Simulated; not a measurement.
A first try at a scan of one input key of ZnCu2, space group P-3m1, using the program through its Python package.

The script, `edit.py`:
```python
"""Editing single keys of the input for ZnCu2."""

import dft as az
from pymatgen.core import Lattice, Structure
from pymatgen.io.ase import AseAtomsAdaptor

pmg_structure = Structure(
    Lattice([[1.550295, 0.0, 0.0], [-0.775148, 1.342595, 0.0], [0.0, 0.0, 3.776024]]),
    ["Zn", "Cu", "Cu"],
    [
        [0.0, 0.0, 0.0],
        [1 / 3, 2 / 3, 0.662141],
        [2 / 3, 1 / 3, 0.337859],
    ],
)
crystal = az.Crystal.from_ase(AseAtomsAdaptor.get_atoms(pmg_structure))

setup = (
    crystal.calculation()
    .kpoints(spacing=0.26)
    .basis(600)
    .functional("r2scan")
    .occupations("fermi_dirac", width=0.1)
    .scf(max_iterations=50)
    .band_table()
)
typed = setup.input()
rows = []
for value in [2, 5, 10]:
    edited = typed.set(az.key.scf.mixing.ndim, value)
    r = az.Session.from_dict(edited).plan().execute().report
    rows.append((value, r["free_energy_ev"], r["n_iterations"], len(r["eigenvalues_ev"][0]) if "eigenvalues_ev" in r else 0))
print("       history            F eV      iterations    bands listed")
for row in rows:
    print(f"{str(row[0]):>14s}  {row[1]:14.5f}  {row[2]:14d}  {row[3]:14d}")
```

```console
$ python edit.py
       history            F eV      iterations    bands listed
             2    -16418.57432              16              30
             5    -16418.57432              11              30
            10    -16418.57432              10              30
```

No error stopped it. What is wrong with the input all the same?

The fault: the cell is far too small. The change:

```diff
--- before
+++ after
@@ -7,3 +7,3 @@
 pmg_structure = Structure(
-    Lattice([[1.550295, 0.0, 0.0], [-0.775148, 1.342595, 0.0], [0.0, 0.0, 3.776024]]),
+    Lattice([[2.583826, 0.0, 0.0], [-1.291913, 2.237659, 0.0], [0.0, 0.0, 6.293374]]),
     ["Zn", "Cu", "Cu"],
```

With that change:

Output of `python edit.py`:
```text
       history            F eV      iterations    bands listed
             2    -16588.29110              17              30
             5    -16588.29110              11              30
            10    -16588.29110               9              30
```

Absolute energies stand on the zero of these potentials, so only differences at equal settings mean something. A total without «per atom» is that of the cell as typed. The mesh is modest for a metal, so energies can be off by several to tens of meV an atom and pressures by half a GPa or more; differences at equal mesh fare better. The structure comes from a database of computed cells and needn't be a stable or known phase. Wall time of the script: 42 s on 1 thread of Intel(R) Xeon(R) Platinum 8375C CPU @ 2.90GHz (Ice Lake) (shared host), peak memory 0.64 GiB.

(Lines on the test bed's own set-up are left out of the output.)
